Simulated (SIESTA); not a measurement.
A run of SIESTA 5.4.2 is set up as follows.

Contents of MnSe.fdf:

```
SystemName                      MnSe
SystemLabel                     MnSe
NumberOfSpecies                 2
NumberOfAtoms                   2
%block ChemicalSpeciesLabel
  1  34 Se
  2  25 Mn
%endblock ChemicalSpeciesLabel

LatticeConstant                 1.0 Ang
%block LatticeVectors
     0.0000000000     2.9100000000     2.9100000000
     2.9100000000     0.0000000000     2.9100000000
     2.9100000000     2.9100000000     0.0000000000
%endblock LatticeVectors
AtomicCoordinatesFormat         Fractional
%block AtomicCoordinatesAndAtomicSpecies
     0.7500000000     0.7500000000     0.7500000000  1  Se
     0.0000000000     0.0000000000     0.0000000000  2  Mn
%endblock AtomicCoordinatesAndAtomicSpecies

%block kgrid.MonkhorstPack
    6   0   0  0.0
    0   6   0  0.0
    0   0   6  0.0
%endblock kgrid.MonkhorstPack
XC.Functional                   GGA
XC.Authors                      revPBE
PAO.BasisSize                   DZ
PAO.EnergyShift                 0.002 Ry
Mesh.Cutoff                     1200 Ry
Spin                            polarized
%block DM.InitSpin
    1   0.000
    2   4.000
%endblock DM.InitSpin
DFTU.ProjectorGenerationMethod  1
%block DFTU.Proj
  Mn 1
  n=3 2
  4.50 0.00
  0.0
%endblock DFTU.Proj
OccupationFunction              FD
ElectronicTemperature           0.05 eV
MaxSCFIterations                200
SCF.MustConverge                false
SCF.Mixer.Method                Pulay
SCF.Mixer.Weight                0.1
SCF.Mixer.History               10
SCF.DM.Tolerance                5.0e-05
SCF.H.Tolerance                 1.0e-03 eV
WriteForces                     true
Charge.Mulliken                 end
MD.TypeOfRun                    Broyden
MD.Steps                        40
MD.MaxForceTol                  0.01 eV/Ang
MD.MaxDispl                     0.1 Ang
WriteCoorStep                   true
AtomCoorFormatOut               Fractional
MD.VariableCell                 true
MD.MaxStressTol                 0.05 GPa
```

Potentials or basis: SG15 1.2 NC or PseudoDojo by element (PBE files), DZ (energy shift 0.002 Ry).

The run is started by

```bash
$ siesta MnSe.fdf > MnSe.out 2>&1
```

Problem. What does it give for the band gap on the k mesh?

Solution. 1.50 eV, direct.

Problem. Estimate the space group after relaxing (to 0.05 Å).

Solution. F-43m (No. 216).

Problem. Predict the relaxed cell.

Solution. a = 4.347 Å, b = 4.347 Å, c = 4.347 Å, α = 60.00°, β = 60.00°, γ = 60.00°.

Problem. Estimate the relaxed volume.

Solution. 29.04 Å³/atom.

Final structure:
```cif
data_structure
_symmetry_space_group_name_H-M 'P 1'
_symmetry_Int_Tables_number 1
_cell_length_a 4.3467
_cell_length_b 4.3467
_cell_length_c 4.3467
_cell_angle_alpha 60.000
_cell_angle_beta 60.000
_cell_angle_gamma 60.000
_cell_volume 58.07
loop_
_atom_site_label
_atom_site_type_symbol
_atom_site_fract_x
_atom_site_fract_y
_atom_site_fract_z
_atom_site_occupancy
Se1 Se 0.75000 0.75000 0.75000 1
Mn1 Mn 0.00000 0.00000 0.00000 1
```

Caveat: the basis has no polarisation orbitals; semicore shells carry a single zeta, which can move pressures by several GPa and volumes by a few percent; the volume moved by over 15 %; the potentials were made for another functional, which shifts forces and pressure; the volume moved by +18 % from the deposited cell, more than functionals usually miss; the basis of atomic orbitals isn't converged, which shifts pressures, moduli and gaps; a cell with one magnetic atom can't hold antiferromagnetic order, which such compounds often take. Zero-point motion and thermal expansion aren't in these numbers.

The revPBE+U cell relaxation behind this (2 atoms in its input) needed 2.7 min on one thread of Arm Neoverse V1. The host was shared with other jobs, which can slow a run.
